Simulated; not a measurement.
# NbIr: one contact scaled

An exercise on one series of results from a longer session: the logs are not shown, and one member is left open.

Computed with an electronic-structure code (DFT, PBE, PAW with the program's default frozen-core files, scalar-relativistic, unless a step's input says otherwise).

2 further runs of the same task are left out: 2 that didn't finish.

## Starting point

Symmetry: P4/mmm, No. 123, tetragonal system. The conventional cell has a = 2.850 Å, b = 2.850 Å, c = 3.861 Å, α = 90.00°, β = 90.00°, γ = 90.00°. Nb (site symmetry 4/mmm) is surrounded by 8 Ir at 2.79 Å and 4 Nb at 2.85 Å. Ir (site symmetry 4/mmm) is surrounded by 8 Nb at 2.79 Å and 4 Ir at 2.85 Å.

Structure file:

```cif
data_structure
_symmetry_space_group_name_H-M 'P 1'
_symmetry_Int_Tables_number 1
_cell_length_a 2.8503
_cell_length_b 2.8503
_cell_length_c 3.8610
_cell_angle_alpha 90.000
_cell_angle_beta 90.000
_cell_angle_gamma 90.000
_cell_volume 31.37
loop_
_atom_site_label
_atom_site_type_symbol
_atom_site_fract_x
_atom_site_fract_y
_atom_site_fract_z
_atom_site_occupancy
Nb1 Nb 0.50000 0.50000 0.50000 1
Ir1 Ir 0.00000 0.00000 0.00000 1
```

Atoms are numbered in the order of the input: Nb1, Ir2.

Set-up of the first run:

The input, input.yaml:

```yaml
crystal:
  lattice:
    - [2.850347435, 0.0, 0.0]
    - [0.0, 2.850347435, 0.0]
    - [0.0, 0.0, 3.861]
  atoms:
    - { symbol: Nb, position: [0.5, 0.5, 0.5] }
    - { symbol: Ir, position: [0.0, 0.0, 0.0] }
kpoints:
  mp_grid: { grid: [11, 11, 8] }
scf:
  occupations: { method: fermi_dirac, width: 0.05 }
hamiltonian:
  xc: pbe
  pseudopotentials: { kind: paw }
output:
  forces: true
  stress: true
  eigenvalues: true
  efg: { contact_densities: true }
  populations: true
```

On the command line:

```sh
dft run input.yaml --threads 1 --pin off --max-ram 2048MiB --backend cpu --events-out ev --progress --plain --runs-dir out
```

Steps of the session up to this table: Shortest bond scaled by 1, PAW; Shortest bond scaled by 1.1, PAW; Shortest bond scaled by 0.94, PAW; Shortest bond scaled by 0.82, PAW; Shortest bond scaled by 0.64, PAW; Shortest bond scaled by 0.64, PAW (cutoff 1000 eV).

One table of the session follows, with a row left open; its other results are not shown here.

```
              method  length (Å)  F from the given length (eV/cell)  force along the bond (eV/Å)  pressure (GPa)  largest force (eV/Å)
                 PAW       1.786                              9.079                       33.646          147.51                33.716
                 PAW       2.289                              1.153                        5.319           31.98                 5.446
                 PAW       2.623                                  ?                            ?               ?                     ?
                 PAW       2.791                              0.000                        0.000            6.47                 0.000
                 PAW       3.070                              0.315                       -2.394           13.77                 2.487
PAW (cutoff 1000 eV)       1.786                                  –                       33.636          147.47                33.706
```

Q: Estimate the row for PAW, 2.623 from the others.

The run gave: F from the given length (eV/cell): 0.110; force along the bond (eV/Å): 1.336; pressure (GPa): 9.07; largest force (eV/Å): 1.401.

Caveats from the session: Warnings in the runs' records: gradients without spin orbit.

Run times: 6 timed runs behind this (inputs of 2 atoms) took 3.3 to 14 s of wall time each (median 6.9 s), on one thread of AMD EPYC 9R45 (Zen 5). The hosts were shared, and the program was a development build.
